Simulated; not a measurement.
This script drives the Python package of the program (0.2.0).

Input file `rbhs.xyz`:
```text
3
Lattice="3.32166989 0.0 0.0 0.0 3.08796974 3.13445696 0.0 -3.08796974 3.13445696" Properties=species:S:1:pos:R:3 pbc="T T T"
Rb    0.00000000   -0.00000000    3.94031255
H     0.00000000    0.00000000    0.61377237
S     1.66083495    0.00000000    0.88733236
```

Script `dfpt_rbhs.py`:
```python
"""DFPT phonons of RbHS."""

from pathlib import Path

import dft as az
import numpy as np

crystal = az.Crystal.from_extxyz("rbhs.xyz")

calc = (
    crystal.calculation()
    .occupations("Marzari-Vanderbilt", width=0.02)
    .functional("lda")
    .kpoints(6, 4, 4)
    .phonons("dfpt", points=[(0, 0, 0), (0, 0, 0.5), (0.5, 0, 0.5)])
)
out = calc.run(threads=1, runs_dir="runs")
ph = out.phonons

for q in ph.qpoints:
    thz = np.asarray(q.omega_inv_cm) / 33.35641
    print("q = ({:.2f}, {:.2f}, {:.2f})".format(*q.q_frac), np.round(thz, 2) + 0.0, "THz")
```

It is started by `python dfpt_rbhs.py`. Estimate its wall time and peak memory on 1 thread of Arm Neoverse V2, with other jobs on the host.

It took about 54 s, with a peak of 0.47 GiB, for 1 run of the engine.

Running `python dfpt_rbhs.py` prints:
```text
DeckWarning: basis.ecutwfc = 420 eV, auto-derived from the records' recommended cutoffs: set by Rb (normal level)
q = (0.00, 0.00, 0.00) [-67.81  -7.48   0.     0.     0.     2.15   2.72   3.5   19.4 ] THz
q = (0.00, 0.00, 0.50) [-67.82  -7.4    1.05   1.45   1.87   2.73   2.98   4.21  19.43] THz
q = (0.50, 0.00, 0.50) [-3.43 -1.76  0.92  1.62  3.43 10.38 26.16 27.6  29.28] THz
```
(Warnings from the package without file and line.)

The cell isn't relaxed first, so the values belong to this volume. A negative frequency stands for an imaginary mode. No non-analytic term is added, so at the zone centre the longitudinal optical modes of a polar crystal aren't split off. The structure comes from a database of computed cells and needn't be a stable or known phase. The structure is taken as given; imaginary modes can come from an unrelaxed or unstable start.
